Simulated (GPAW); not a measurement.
Runs of GPAW 26.7.0 on ZrS. It takes space group Fm-3m (No. 225, cubic). Conventional cell: a = 5.250 Å, b = 5.250 Å, c = 5.250 Å, α = 90.00°, β = 90.00°, γ = 90.00°. Zr (site symmetry m-3m) is surrounded by 6 S at 2.62 Å. S (site symmetry m-3m) is surrounded by 6 Zr at 2.62 Å. 

```csv
task,level,potentials or basis,cell,k mesh,cutoff (eV),maxiter,optimizer,fmax,max steps,convergence,gap on the mesh (eV),pressure (GPa),relaxed volume (Å³/atom)
relaxation of cell and atoms,PBEsol+D3(BJ)+ATM,"PAW data sets generated in the run's folder for this functional, pw",relaxed,9 × 9 × 9,600,150,BFGS,0.02 eV/Å,60,density=1e-05 forces=0.0001,none,-0.1,(a)
relaxation of cell and atoms,PBEsol+D3,"PAW data sets generated in the run's folder for this functional, pw",relaxed,9 × 9 × 9,600,150,BFGS,0.02 eV/Å,60,density=1e-05 forces=0.0001,none,0.0,16.89
relaxation of cell and atoms,PBEsol+D4,"PAW data sets generated in the run's folder for this functional, pw",relaxed,9 × 9 × 9,600,150,BFGS,0.02 eV/Å,60,density=1e-05 forces=0.0001,none,0.0,16.95
relaxation of cell and atoms,PBEsol+D3(BJ),"PAW data sets generated in the run's folder for this functional, pw",relaxed,9 × 9 × 9,600,150,BFGS,0.02 eV/Å,60,density=1e-05 forces=0.0001,none,-0.1,16.62
relaxation of cell and atoms,PBEsol,"PAW data sets generated in the run's folder for this functional, pw",relaxed,9 × 9 × 9,600,150,BFGS,0.02 eV/Å,60,density=1e-05 forces=0.0001,none,0.0,17.16
single point,LDA,"the program's PAW data sets (release 1.2.1) made for this functional, pw",as given,7 × 7 × 7,500,120,-,-,-,default,none,(b),-
```

Alike in all rows: no spin polarisation; smearing fermi-dirac 0.05 eV.

**Question.** Estimate the missing entries.

**Answer.** (a) 16.70; (b) -10.0.

Caveats: the real-space grid changes only in steps as the cell moves (some runs); pairwise dispersion overbinds metals, which lowers pressure and volume (some runs); the cutoff is short for stress and forces, so pressures can be off by a GPa or more (some runs).

A k mesh can miss the band edges, and the runs leave out spin-orbit coupling on Zr.

A gap of «none» marks a metal or a gap under the smearing width.

Timing: 6 timed runs behind this (inputs of 2 atoms) took 5.9 s to 2.1 min of wall time each (median 62 s), on one thread of Arm Neoverse V2 or Intel Xeon Platinum 8488C (Sapphire Rapids). For example: LDA single point, 5.9 s; PBEsol cell relaxation, 60 s; PBEsol+D3 cell relaxation, 62 s; PBEsol+D3(BJ) cell relaxation, 62 s; PBEsol+D4 cell relaxation, 2.1 min. The times give a sense of scale, and aren't a controlled comparison. The hosts were shared with other jobs, which can slow a run.
